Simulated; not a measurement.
Crystal: Cu2O (Cuprite).

```
CELL_PARAMETERS angstrom
4.26000 0.00000 0.00000
0.00000 4.26000 0.00000
0.00000 0.00000 4.26000
ATOMIC_POSITIONS crystal
Cu 0.75000 0.25000 0.75000
Cu 0.75000 0.75000 0.25000
Cu 0.25000 0.75000 0.75000
Cu 0.25000 0.25000 0.25000
O 0.50000 0.50000 0.50000
O 0.00000 0.00000 0.00000
```

| Quantity | Value |
| --- | --- |
| Program | unnamed code |
| Task | relaxation of cell and atoms |
| Functional | RPBE |
| Potentials or basis | built-in PAW |
| Cutoff | 420 eV (not typed: the program's choice for these potentials) |
| k mesh | 6 × 6 × 6 |
| Occupations | fermi-dirac, width 0.05 eV |
| Spin | no spin polarisation |

At the start: volume 12.88 Å³/atom.

Where does the relaxation end?

It ends after 7 steps and the volume is 13.76 Å³/atom (+6.8 %); space group Pn-3m (No. 224, to 0.05 Å).

Step by step:
| step | energy change (eV) | largest force (eV/Å) | volume (Å³) |
| --- | --- | --- | --- |
| 1 | 0.0000 | 0.0000 | 77.31 |
| 2 | -0.0747 | 0.0000 | 79.56 |
| 3 | -0.1023 | 0.0000 | 82.10 |
| 4 | -0.1021 | 0.0000 | 82.37 |
| 5 | -0.1169 | 0.0000 | 82.37 |
| 6 | -0.1166 | 0.0000 | 82.57 |
| 7 | -0.1169 | 0.0000 | 82.57 |

Final structure:
```
CELL_PARAMETERS angstrom
4.35456 0.00000 0.00000
0.00000 4.35456 0.00000
0.00000 0.00000 4.35456
ATOMIC_POSITIONS crystal
Cu 0.75000 0.25000 0.75000
Cu 0.75000 0.75000 0.25000
Cu 0.25000 0.75000 0.75000
Cu 0.25000 0.25000 0.25000
O 0.50000 0.50000 0.50000
O 0.00000 0.00000 0.00000
```

Caveat: the plane-wave basis is chosen anew once the cell has moved, so the energies of steps on either side of that aren't comparable; the pressure holds a Pulay correction of +0.4 GPa for the finite cutoff; the PAW data sets come from PBE, with cores solved anew for the run's functional, which leaves a small shift of forces and pressure.

The RPBE cell relaxation behind this (6 atoms in its input) took 34 s of wall time on 2 threads of Intel Xeon at 2.5 GHz (Skylake/Cascade Lake), with a peak memory of 0.44 GiB. Command: `dft run input.yaml --threads 2 --pin off --max-ram 5632MiB --backend cpu --events-out ev --progress --plain --runs-dir out`. The host was shared with other jobs. The program was a development build.
